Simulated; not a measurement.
**LiMnO2: constraining the magnetisation**

We look at LiMnO2: an experimental structure (space group Pmmn), with 8 atoms per cell. Sizeable forces remain on the atoms, so the positions aren't those of the computed minimum. Source: COD entry 1514028, which need not be the ambient phase.

```
Li Mn O
1.0
     2.80580    0.00000    0.00000
     0.00000    4.57570    0.00000
     0.00000    0.00000    5.74900
Li Mn O
2 2 4
Cartesian
  1.4029 2.2879 0.4772
  0.0000 0.0000 5.2718
  1.4029 2.2879 3.6276
  0.0000 0.0000 2.1214
  1.4029 0.0000 0.8106
  0.0000 2.2879 4.9384
  1.4029 0.0000 3.5184
  0.0000 2.2879 2.2306
```

Site labels below count the atoms in this order, from 1.

Level of theory: DFT, PBEsol+U, PAW, plane waves, scalar-relativistic.

```
Hubbard term (Dudarev form) : U − J = 3.9 eV on Mn d, on Löwdin-orthonormalised all-electron atomic orbitals
Plane-wave cutoff           : 420 eV
k-point mesh                : 7×5×4 (Γ-centred)
Occupations                 : Fermi–Dirac smearing, 0.05 eV
```

Site moments are integrals over atomic spheres and don't add up to the total.

A static U favours moments and orbital order; the result depends on U and need not be the measured state.

For a metal this mesh leaves errors of several meV/atom.

Each run fixes N↑ − N↓ and starts with that moment spread in parallel over the Mn atoms; no search for lower states follows. Energies are free energies per cell above the lowest run, the runs with a free moment included. Each row is one local solution, which need not be the lowest state at that M. The run at M = 0 starts without moments and gives the spin-unpolarised solution; a state with cancelling moments wasn't tried, and may lie lower. The program warns that the SCF threshold is loose for stress, so pressures can be off by 0.1 GPa or more.

The run at M = 6.00 μB took 23 s on 2 threads of Arm Neoverse N1 (shared host), peak memory 0.52 GiB.

```tsv
fixed M (μB/cell)	F − F(lowest) (meV/cell)	moments of Mn3 Mn4 O5 O6 O7 O8 (μB)	absolute moment (μB)	pressure (GPa)
0.00	6117	0.00 0.00 0.00 0.00 0.00 0.00	0.00	-12.8
2.00	4782	0.91 0.91 -0.04 -0.04 -0.02 -0.02	2.62	-12.8
4.00	2888	1.76 1.76 -0.01 -0.01 -0.07 -0.07	4.46	-10.1
6.00	1956	2.65 2.65 -0.02 -0.02 -0.12 -0.12	6.73	-6.9
8.00	0	3.33 3.33 -0.01 -0.01 0.06 0.06	8.30	0.2
10.00	3116	3.62 3.62 0.25 0.25 0.34 0.34	10.00	15.5
12.00	6769	3.88 3.88 0.52 0.52 0.63 0.63	12.00	32.5
```

The lowest fixed-moment run is the one at M = 8.00 μB (0 meV). With the constraint released: “parallel moments scaled by 0.1, free total moment [Mn3 0.45, Mn4 0.45 μB]” ends at 8.00 μB, 0 meV; “parallel moments, free total moment [Mn3 4.50, Mn4 4.50 μB]” ends at 8.00 μB, 0 meV. No free run was started from opposed moments. The M = 0 row needn't join the curve of the others.
